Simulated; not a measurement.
Method: DFT PBE, scalar-relativistic, plane waves, PAW.

Cutoff 420 eV; k points 10×10×10 on the computed 4-atom cell (Γ-centred); Gaussian smearing, width 0.10 eV; no spin polarisation.

```
Li Hg
1.0
     0.05724    3.23218    3.41077
     3.31563    0.09044    3.37757
     3.34552    3.22886    0.06056
Li Hg
3 1
Cartesian
  1.7060 1.6909 1.6371
  4.9255 4.9127 5.1286
  3.3428 3.2262 3.4386
  0.1033 -0.0025 0.0690
```

Q: Is this geometry at equilibrium? Which atom feels the largest force?

A: It isn't. Atom 2 (Li) feels (0.35, -0.09, 0.09) eV/Å, 0.374 eV/Å in size.

Q: Give all forces and the stress.

A:
```json
{"atom": "Li1", "Fx": "-0.012", "Fy": "-0.150", "Fz": "0.227"}
{"atom": "Li2", "Fx": "0.351", "Fy": "-0.089", "Fz": "0.094"}
{"atom": "Li3", "Fx": "-0.064", "Fy": "0.130", "Fz": "-0.096"}
{"atom": "Hg4", "Fx": "-0.275", "Fy": "0.109", "Fz": "-0.224"}
```
Stress (GPa, compression positive):
```
 0.02 -0.37  0.03
-0.37  0.22 -0.73
 0.03 -0.73  0.14
```

Spin–orbit coupling is left out, which can shift energies with elements as heavy as these.

Run time: the PBE single point behind this (4 atoms in its input) took 50 s (wall time) on one thread (processor not recorded). The program was a development build.
